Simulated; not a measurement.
**InHO₂: input, output and frames of a trajectory**

Level of theory: DFT PBE, scalar-relativistic, plane waves, PAW. The runs took a 420 eV cutoff, a shifted (0.5, 0.5, 0.5 steps) 2×2×2 mesh and Fermi–Dirac smearing (0.1 eV). The mesh is coarse. No spin polarisation.

16 atoms, starting at 1.04 times the perfect crystal's volume (space group Pnnm, the cell as given, not relaxed at this level); Langevin thermostat and barostat at 1200 K (friction 0.02 fs⁻¹), target pressure 0 GPa; 84 steps of 0.5 fs. The run is short and not equilibrated. The steps keep the starting cell's plane waves.

The calculation finished and met its thresholds.

Command:
```bash
dft run input.yaml --threads 4 --pin off --max-ram 5120MiB --backend cpu --events-out ev --progress --plain --runs-dir out
```

Input:
```yaml
crystal:
  lattice:
    - [4.5834649775, 0.0, -3.3317801604]
    - [-4.5834649775, 0.0, -3.3317801604]
    - [0.0, 5.3500679371, 3.3317801604]
  atoms:
    - { symbol: In, position: [0.75, 0.25, 0.5] }
    - { symbol: In, position: [0.25, 0.75, 0.5] }
    - { symbol: In, position: [0.5, 0.5, 0.0] }
    - { symbol: In, position: [0.0, 0.0, 0.0] }
    - { symbol: H, position: [0.5, 0.0, 0.0] }
    - { symbol: H, position: [0.0, 0.5, 0.0] }
    - { symbol: H, position: [0.75, 0.75, 0.5] }
    - { symbol: H, position: [0.25, 0.25, 0.5] }
    - { symbol: O, position: [0.82451228, 0.54485635, 0.86936863] }
    - { symbol: O, position: [0.32451228, 0.04485635, 0.86936863] }
    - { symbol: O, position: [0.67548772, 0.95514365, 0.13063137] }
    - { symbol: O, position: [0.17548772, 0.45514365, 0.13063137] }
    - { symbol: O, position: [0.79485635, 0.57451228, 0.36936863] }
    - { symbol: O, position: [0.29485635, 0.07451228, 0.36936863] }
    - { symbol: O, position: [0.20514365, 0.42548772, 0.63063137] }
    - { symbol: O, position: [0.70514365, 0.92548772, 0.63063137] }
basis:
  ecutwfc: 420
kpoints:
  mp_grid: { grid: [2, 2, 2], shift: [0.5, 0.5, 0.5] }
hamiltonian:
  xc: pbe
scf:
  occupations: { method: fermi_dirac, width: 0.1034 }
  lower_state_search: "off"
  convergence: { dr2_threshold: 1.0e-07 }
output:
  forces: true
  stress: true
md:
  timestep: 0.5
  n_steps: 84
  ensemble: npt_langevin
  temperature: 1200.0
  initial_velocities: maxwell_boltzmann
  seed: 87547
  friction: 0.02
  pressure: 0.0
```

Output (its end):
```
...
Fermi energy:    8.330970 eV
--- Per-component energies (eV) ---
  E_band       = -180.755992
  E_kinetic    = 2430.311302
  E_local      = -7161.206616  (includes V_loc(G=0)·N_el)
  E_nonlocal   = 1875.437080
  E_hartree    = 2698.812801
  E_xc         = -1478.034232
  E_vxc        = -1186.257529  (∫ρ·V_xc dr)
  E_paw        = -17909.695858  (= ΣΔE_a)
  E_vpaw       = -1536.680771  (= ΣTr[D̂ρ^β])
  E_aug_tail   = 0.015315  (compensation charges beyond the density's cutoff)
  E_ewald      = -7449.967690
  E_smearing   = -0.000005  (= −TS)
  E_closure    = -0.000000  (closes the sum)
  Σ components = -26994.327904   (vs F -26994.327904, Δ=0.00e0)
--- Forces (eV/Å), atoms counted from 1 ---
  atom   1  In    -0.24587253    -0.75190986     0.61104388
  atom   2  In     0.69693568    -1.49518476     0.62558023
  atom   3  In    -1.15170856    -0.31040086     0.26878675
  atom   4  In    -0.54913997     0.07995004     0.99597999
  atom   5  H      1.02461051     0.88327169    -0.35399612
  atom   6  H      0.46392612    -0.17561274    -0.39365676
  atom   7  H      0.52322744    -0.62068071    -0.57819575
  atom   8  H      1.45462072     0.90263535    -0.26262080
  atom   9  O     -1.40150321    -1.06576572    -0.46435640
  atom  10  O     -0.79697329     0.60238231     0.93221865
  atom  11  O      0.45583650    -1.08711014     0.33677239
  atom  12  O      0.70447648    -1.00641024    -0.41406630
  atom  13  O     -0.46723723     0.86616351     1.28864533
  atom  14  O     -2.56564351     0.13403109    -0.79598890
  atom  15  O      1.92689523     1.14903351    -0.98385678
  atom  16  O     -0.07241966     1.89560909    -0.81229179
  max |Σ_I F_I| component: 3.07e-5 eV/Å
--- Stress (GPa, compression-positive) ---
       -0.026806       1.707342      -0.797397
        1.707343       0.545503      -0.716993
       -0.797397      -0.716994      -0.699713
  P = ⅓ Tr σ = -0.0603 GPa (-0.603 kbar)
--- MD trajectory: 84 steps, t = 0.0 → 42.0 fs ---
  final state: T = 1016.7 K   F+E_penalty+E_count = -26994.32590441 eV   E_kin = 2.102700 eV
  conserved energy: peak-to-peak 5.408e-3 eV (3.380e-4 eV/atom) over 42.0 fs
  cell: V = 169.8264 Å³ at the end; means of 85 rows, the approach among them: V = 164.5069 Å³, P_inst = 4.2172 GPa
  mean static stress (GPa): xx 4.5610  yy 1.9512  zz 2.9012  yz -0.4657  xz -0.0612  xy 0.1102
  the result is of one more SCF, on plane waves selected at the last cell: its energy does not rank with the rows'
```

Frames along the run (Å, eV/Å; dE is the potential energy from the first frame):

```xyz
16
Lattice="4.583 0.000 -3.332 -4.583 0.000 -3.332 0.000 5.350 3.332" Properties=species:S:1:pos:R:3:forces:R:3 pbc="T T T" time_fs=0.00 dE_eV=0.0000 T_K=1125
In    2.292    2.675   -1.666    0.000    0.000    0.000
In   -2.292    2.675   -1.666    0.000    0.000    0.000
In    0.000    0.000   -3.332    0.000    0.000    0.000
In    0.000    0.000    0.000    0.000    0.000    0.000
H     2.292    0.000   -1.666    0.000    0.000    0.000
H    -2.292    0.000   -1.666    0.000    0.000    0.000
H     0.000    2.675   -3.332    0.000    0.000    0.000
H     0.000    2.675    0.000    0.000    0.000    0.000
O     1.282    4.651   -1.666    0.097    0.111    0.000
O     1.282    4.651    1.666    0.097    0.111    0.000
O    -1.282    0.699   -4.998   -0.097   -0.111    0.000
O    -1.282    0.699   -1.666   -0.097   -0.111    0.000
O     1.010    1.976   -3.332   -0.097    0.111    0.000
O     1.010    1.976    0.000   -0.097    0.111    0.000
O    -1.010    3.374    0.000    0.097   -0.111    0.000
O    -1.010    3.374   -3.332    0.097   -0.111    0.000
16
Lattice="4.582 0.000 -3.331 -4.582 0.000 -3.331 0.000 5.349 3.331" Properties=species:S:1:pos:R:3:forces:R:3 pbc="T T T" time_fs=3.00 dE_eV=0.2051 T_K=1018
In    2.287    2.667   -1.661   -0.536   -0.296    0.599
In   -2.297    2.681   -1.646   -0.739   -0.387   -0.754
In    0.008    0.005   -3.345    0.294    0.532    0.890
In    0.006   -0.004   -0.017    0.419    0.228   -0.365
H     2.401    0.121   -1.593   -0.229   -0.447   -0.402
H    -2.305   -0.081   -1.577   -0.166    0.436   -0.363
H    -0.031    2.696   -3.261   -0.089   -0.121   -0.298
H    -0.156    2.863    0.007    1.206   -1.342   -0.037
O     1.307    4.648   -1.640   -0.152   -0.183   -0.012
O     1.285    4.666    1.656   -0.386   -0.410    0.147
O    -1.282    0.691   -5.003    0.664    0.343    0.230
O    -1.277    0.701   -1.628    0.092   -0.191   -0.134
O     0.986    1.984   -3.318    0.852   -0.195    0.067
O     1.019    1.957   -0.020    0.555   -0.005    0.248
O    -1.014    3.376    0.006   -1.418    1.268    0.111
O    -0.993    3.315   -3.311   -0.366    0.767    0.073
16
Lattice="4.581 0.000 -3.330 -4.581 0.000 -3.330 0.000 5.348 3.330" Properties=species:S:1:pos:R:3:forces:R:3 pbc="T T T" time_fs=6.50 dE_eV=0.5431 T_K=685
In    2.285    2.661   -1.652   -0.473   -0.228    0.472
In   -2.306    2.685   -1.624   -0.865   -0.482   -1.016
In    0.013    0.010   -3.360    0.228    0.469    1.400
In    0.014   -0.009   -0.035    0.614    0.147   -0.367
H     2.466    0.171   -1.587   -1.777   -1.466   -0.253
H    -2.312   -0.121   -1.474   -0.025    0.667   -0.755
H    -0.041    2.683   -3.185   -0.054   -0.215   -0.626
H    -0.186    2.865   -0.001    1.416   -1.365   -0.059
O     1.333    4.655   -1.610   -0.660   -0.547   -0.097
O     1.273    4.671    1.638   -0.468   -0.714    0.217
O    -1.282    0.681   -4.998    2.454    1.410   -0.045
O    -1.269    0.688   -1.596    0.158    0.123   -0.179
O     0.973    1.975   -3.312    1.334   -0.278    0.181
O     1.035    1.954   -0.057    0.270   -0.069    0.630
O    -1.025    3.391    0.006   -1.467    1.183    0.207
O    -0.988    3.261   -3.298   -0.683    1.364    0.289
16
Lattice="4.577 0.000 -3.327 -4.577 0.000 -3.327 0.000 5.343 3.327" Properties=species:S:1:pos:R:3:forces:R:3 pbc="T T T" time_fs=9.50 dE_eV=0.4796 T_K=840
In    2.281    2.655   -1.648    0.202   -0.002   -0.104
In   -2.314    2.683   -1.606   -0.303   -0.392   -0.725
In    0.014    0.018   -3.368   -0.215   -0.035    1.235
In    0.018   -0.012   -0.050    0.329   -0.174    0.288
H     2.381    0.095   -1.641    0.089   -0.295   -0.170
H    -2.289   -0.112   -1.457    0.058    0.622   -0.749
H    -0.029    2.643   -3.196   -0.123   -0.147   -0.463
H    -0.054    2.713   -0.049   -0.184    0.098    0.098
O     1.355    4.662   -1.584   -0.984   -0.750   -0.331
O     1.251    4.668    1.633    0.132   -0.492    0.177
O    -1.263    0.667   -4.982    0.120    0.173   -0.325
O    -1.264    0.674   -1.582    0.233    0.436   -0.251
O     0.974    1.963   -3.307    1.481   -0.309    0.132
O     1.042    1.954   -0.077   -0.795    0.318    0.854
O    -1.039    3.407    0.003    0.806   -0.688    0.123
O    -0.990    3.211   -3.282   -0.847    1.637    0.212
16
Lattice="4.574 0.000 -3.325 -4.574 0.000 -3.325 0.000 5.339 3.325" Properties=species:S:1:pos:R:3:forces:R:3 pbc="T T T" time_fs=13.00 dE_eV=0.5962 T_K=828
In    2.276    2.647   -1.643    1.037    0.435   -0.698
In   -2.318    2.679   -1.586    0.458   -0.091   -0.396
In    0.019    0.026   -3.381   -0.615   -0.724    0.644
In    0.024   -0.017   -0.072   -0.076   -0.742    1.691
H     2.234    0.014   -1.666    0.257   -0.376   -0.039
H    -2.202   -0.041   -1.532   -0.149    0.207   -0.248
H    -0.006    2.567   -3.263   -0.320    0.202   -0.033
H     0.113    2.543   -0.119    0.289    0.172    0.369
O     1.371    4.665   -1.556   -0.834   -0.634   -0.848
O     1.225    4.664    1.630    0.987   -0.005    0.081
O    -1.229    0.650   -4.970   -0.863    0.095   -0.736
O    -1.251    0.666   -1.558    0.089    0.667   -0.720
O     0.992    1.949   -3.314    1.173   -0.282    0.097
O     1.034    1.960   -0.080   -0.898   -0.053    0.717
O    -1.053    3.414   -0.007    0.040   -0.367    0.211
O    -1.009    3.156   -3.258   -0.577    1.497   -0.090
16
Lattice="4.576 0.000 -3.326 -4.576 0.000 -3.326 0.000 5.342 3.326" Properties=species:S:1:pos:R:3:forces:R:3 pbc="T T T" time_fs=16.00 dE_eV=1.0385 T_K=712
In    2.276    2.644   -1.644    1.232    0.542   -0.881
In   -2.318    2.681   -1.572    0.693   -0.092   -0.239
In    0.023    0.031   -3.393   -0.721   -1.193    0.049
In    0.030   -0.022   -0.089   -0.202   -0.986    2.971
H     2.129   -0.110   -1.720    0.179    0.018    0.267
H    -2.108    0.049   -1.613   -0.543   -0.400    0.235
H    -0.020    2.512   -3.336   -0.274    0.401    0.406
H     0.215    2.439   -0.153   -3.239    2.407    0.139
O     1.378    4.668   -1.544   -0.797   -0.656   -1.194
O     1.208    4.659    1.629    0.896   -0.311   -0.206
O    -1.204    0.635   -4.956   -0.813    0.390   -1.202
O    -1.236    0.671   -1.544    0.337    1.057   -1.143
O     1.006    1.928   -3.325    0.814   -0.025    0.034
O     1.018    1.969   -0.070    2.979   -2.509    0.817
O    -1.074    3.412   -0.007   -0.305    0.006    0.347
O    -1.030    3.119   -3.243   -0.236    1.351   -0.398
16
Lattice="4.581 0.000 -3.330 -4.581 0.000 -3.330 0.000 5.347 3.330" Properties=species:S:1:pos:R:3:forces:R:3 pbc="T T T" time_fs=19.50 dE_eV=1.3314 T_K=683
In    2.274    2.643   -1.650    0.765    0.324   -0.374
In   -2.318    2.690   -1.558    0.248   -0.636   -0.632
In    0.022    0.039   -3.407   -0.488   -1.387   -0.109
In    0.034   -0.025   -0.104   -0.088   -0.553    3.724
H     2.080   -0.265   -1.827    1.106    1.258    0.551
H    -2.047    0.125   -1.656   -1.538   -1.246    0.253
H    -0.062    2.465   -3.401   -0.161    0.650    0.882
H     0.106    2.501   -0.138    0.415    0.284    0.558
O     1.384    4.674   -1.539   -0.807   -0.841   -1.232
O     1.193    4.649    1.639   -0.238   -1.290   -0.653
O    -1.174    0.628   -4.945   -0.915    0.473   -1.676
O    -1.230    0.690   -1.548    1.467    1.582   -1.112
O     1.033    1.902   -3.338    0.235    0.299    0.012
O     1.032    1.968   -0.055   -1.009   -0.256    0.337
O    -1.108    3.384    0.000    0.526    0.122    0.418
O    -1.054    3.090   -3.217    0.483    1.216   -0.946
16
Lattice="4.586 0.000 -3.334 -4.586 0.000 -3.334 0.000 5.353 3.334" Properties=species:S:1:pos:R:3:forces:R:3 pbc="T T T" time_fs=22.50 dE_eV=1.6385 T_K=701
In    2.272    2.644   -1.655    0.194   -0.119    0.178
In   -2.317    2.701   -1.551   -0.280   -1.280   -1.063
In    0.022    0.047   -3.424   -0.329   -1.202    0.520
In    0.033   -0.026   -0.111   -0.131    0.107    3.498
H     2.102   -0.331   -1.898    0.109    1.185    0.896
H    -2.108    0.129   -1.672   -0.299   -0.446    0.529
H    -0.110    2.460   -3.402   -0.195    0.772    0.967
H     0.008    2.625   -0.057    0.513   -0.358    0.240
O     1.388    4.686   -1.532   -0.414   -0.863   -1.364
O     1.175    4.638    1.641    0.803   -0.982   -1.066
O    -1.154    0.627   -4.937   -1.264    0.338   -2.071
O    -1.228    0.731   -1.552    0.256    0.183   -1.239
O     1.060    1.878   -3.359   -0.059    0.575    0.285
O     1.054    1.957   -0.044   -1.772    0.526    0.449
O    -1.137    3.344    0.015    1.787    0.313    0.587
O    -1.067    3.077   -3.197    1.080    1.248   -1.346
16
Lattice="4.593 0.000 -3.339 -4.593 0.000 -3.339 0.000 5.361 3.339" Properties=species:S:1:pos:R:3:forces:R:3 pbc="T T T" time_fs=26.00 dE_eV=1.9072 T_K=808
In    2.275    2.650   -1.661   -0.530   -0.741    0.784
In   -2.313    2.715   -1.545   -1.077   -1.912   -1.436
In    0.019    0.054   -3.442   -0.171   -0.678    1.074
In    0.028   -0.024   -0.113   -0.111    0.762    3.123
H     2.119   -0.331   -1.880   -0.668    1.008    0.936
H    -2.176    0.127   -1.659    0.234   -0.117    0.594
H    -0.178    2.526   -3.317    0.176    0.162    0.502
H    -0.088    2.747    0.053   -0.599   -0.393   -0.342
O     1.400    4.701   -1.524   -0.001   -0.794   -1.448
O     1.155    4.628    1.639    1.701   -0.679   -1.125
O    -1.156    0.637   -4.937   -1.430   -0.015   -2.193
O    -1.214    0.781   -1.551   -0.403   -0.855   -1.265
O     1.089    1.846   -3.380    0.146    0.871    0.701
O     1.088    1.935   -0.022   -1.271    0.597    0.483
O    -1.166    3.296    0.028    3.183    0.824    1.032
O    -1.070    3.066   -3.173    0.822    1.959   -1.422
16
Lattice="4.599 0.000 -3.343 -4.599 0.000 -3.343 0.000 5.368 3.343" Properties=species:S:1:pos:R:3:forces:R:3 pbc="T T T" time_fs=29.00 dE_eV=1.9405 T_K=868
In    2.283    2.654   -1.668   -1.163   -1.190    1.560
In   -2.312    2.724   -1.545   -1.640   -2.078   -1.727
In    0.016    0.061   -3.456   -0.121   -0.286    1.182
In    0.026   -0.024   -0.112   -0.109    1.177    2.785
H     2.070   -0.228   -1.789   -0.519    0.354    0.471
H    -2.216    0.134   -1.634    0.238   -0.158    0.440
H    -0.218    2.575   -3.199    1.236   -0.673   -0.002
H    -0.237    2.835    0.117    0.513   -0.957   -0.408
O     1.420    4.718   -1.529    0.133   -0.757   -1.356
O     1.142    4.606    1.633    1.760   -0.095   -0.663
O    -1.166    0.653   -4.951   -1.454   -0.303   -1.892
O    -1.198    0.825   -1.553   -0.414   -1.337   -1.176
O     1.117    1.812   -3.398    0.303    1.168    1.032
O     1.117    1.918    0.005   -0.476    0.188    0.117
O    -1.166    3.248    0.047    1.792    2.111    0.973
O    -1.068    3.072   -3.152   -0.078    2.836   -1.338
16
Lattice="4.607 0.000 -3.349 -4.607 0.000 -3.349 0.000 5.377 3.349" Properties=species:S:1:pos:R:3:forces:R:3 pbc="T T T" time_fs=32.50 dE_eV=2.0132 T_K=850
In    2.291    2.657   -1.671   -1.188   -1.289    1.986
In   -2.316    2.730   -1.547   -1.579   -1.805   -1.513
In    0.015    0.064   -3.468   -0.544   -0.320    1.076
In    0.019   -0.026   -0.107   -0.427    1.132    2.212
H     1.974   -0.083   -1.656   -0.290   -0.905   -0.395
H    -2.277    0.105   -1.589    0.044   -0.212    0.119
H    -0.199    2.544   -3.078   -0.055    0.220   -0.453
H    -0.300    2.769    0.113    2.140   -1.447   -0.179
O     1.449    4.748   -1.542   -0.040   -0.905   -1.136
O     1.137    4.583    1.616    1.681    1.079    0.218
O    -1.180    0.677   -4.989   -1.185   -0.479   -1.103
O    -1.190    0.872   -1.558    0.197   -1.567   -0.924
O     1.145    1.772   -3.406    0.149    1.540    1.320
O     1.145    1.910    0.045   -0.410    0.021   -0.381
O    -1.152    3.221    0.078    0.067    3.006    0.390
O    -1.060    3.106   -3.134    1.442    1.930   -1.237
16
Lattice="4.617 0.000 -3.356 -4.617 0.000 -3.356 0.000 5.389 3.356" Properties=species:S:1:pos:R:3:forces:R:3 pbc="T T T" time_fs=35.50 dE_eV=2.0708 T_K=829
In    2.299    2.658   -1.671   -0.718   -1.170    1.507
In   -2.322    2.736   -1.553   -0.923   -1.592   -0.654
In    0.013    0.068   -3.475   -1.019   -0.442    0.740
In    0.013   -0.023   -0.101   -0.693    0.739    1.761
H     1.891   -0.065   -1.609    0.048   -1.265   -0.856
H    -2.323    0.069   -1.534    0.314    0.033   -0.243
H    -0.201    2.558   -2.994   -0.435    0.504   -0.817
H    -0.152    2.576    0.102   -0.503    0.685   -0.091
O     1.480    4.769   -1.560   -0.853   -1.323   -0.774
O     1.148    4.555    1.589    1.026    1.718    0.869
O    -1.198    0.695   -5.038   -0.598   -0.581   -0.419
O    -1.179    0.889   -1.575    0.774   -1.429   -0.722
O     1.171    1.753   -3.420   -0.072    1.494    1.492
O     1.172    1.905    0.085   -1.334    0.261   -0.772
O    -1.148    3.211    0.101    3.265    0.940   -0.022
O    -1.044    3.154   -3.123    1.722    1.428   -0.999
16
Lattice="4.631 0.000 -3.366 -4.631 0.000 -3.366 0.000 5.405 3.366" Properties=species:S:1:pos:R:3:forces:R:3 pbc="T T T" time_fs=39.00 dE_eV=2.2155 T_K=700
In    2.310    2.658   -1.671   -0.407   -1.040    0.991
In   -2.329    2.738   -1.559   -0.069   -1.505    0.266
In    0.006    0.074   -3.484   -1.243   -0.391    0.422
In    0.008   -0.022   -0.094   -0.782    0.330    1.382
H     1.854   -0.170   -1.637    1.091    0.121   -0.646
H    -2.375    0.079   -1.525    0.792    0.152   -0.299
H    -0.202    2.628   -2.965    0.094   -0.040   -0.749
H    -0.039    2.398    0.100    0.662    1.062    0.152
O     1.506    4.786   -1.572   -1.637   -1.558   -0.622
O     1.173    4.524    1.551   -0.539    0.855    0.967
O    -1.225    0.713   -5.091    0.082   -0.773    0.062
O    -1.153    0.889   -1.606    0.968   -1.137   -0.588
O     1.198    1.751   -3.435   -0.253    1.230    1.448
O     1.201    1.906    0.114   -2.312    0.207   -1.099
O    -1.137    3.214    0.142    2.677    0.832   -0.763
O    -1.014    3.207   -3.113    0.875    1.654   -0.923
16
Lattice="4.643 0.000 -3.375 -4.643 0.000 -3.375 0.000 5.419 3.375" Properties=species:S:1:pos:R:3:forces:R:3 pbc="T T T" time_fs=42.00 dE_eV=1.9916 T_K=1017
In    2.314    2.658   -1.673   -0.246   -0.752    0.611
In   -2.335    2.736   -1.561    0.697   -1.495    0.626
In    0.002    0.077   -3.489   -1.152   -0.310    0.269
In    0.001   -0.022   -0.088   -0.549    0.080    0.996
H     1.950   -0.290   -1.724    1.025    0.883   -0.354
H    -2.361    0.080   -1.523    0.464   -0.176   -0.394
H    -0.151    2.720   -2.982    0.523   -0.621   -0.578
H     0.076    2.323    0.183    1.455    0.903   -0.263
O     1.516    4.797   -1.580   -1.402   -1.066   -0.465
O     1.192    4.507    1.528   -0.797    0.602    0.932
O    -1.252    0.737   -5.131    0.456   -1.087    0.337
O    -1.120    0.884   -1.640    0.705   -1.006   -0.414
O     1.213    1.773   -3.437   -0.467    0.866    1.289
O     1.210    1.911    0.121   -2.565    0.134   -0.796
O    -1.123    3.224    0.171    1.927    1.149   -0.984
O    -0.970    3.258   -3.110   -0.073    1.896   -0.812
```

Wall-clock times with 16 atoms in the input: PBE single point, 1.2 s; PBE dynamics run, 83 s. They ran on 4 threads (processor not recorded). The times give a sense of scale, and aren't a controlled comparison. The program was a development build.
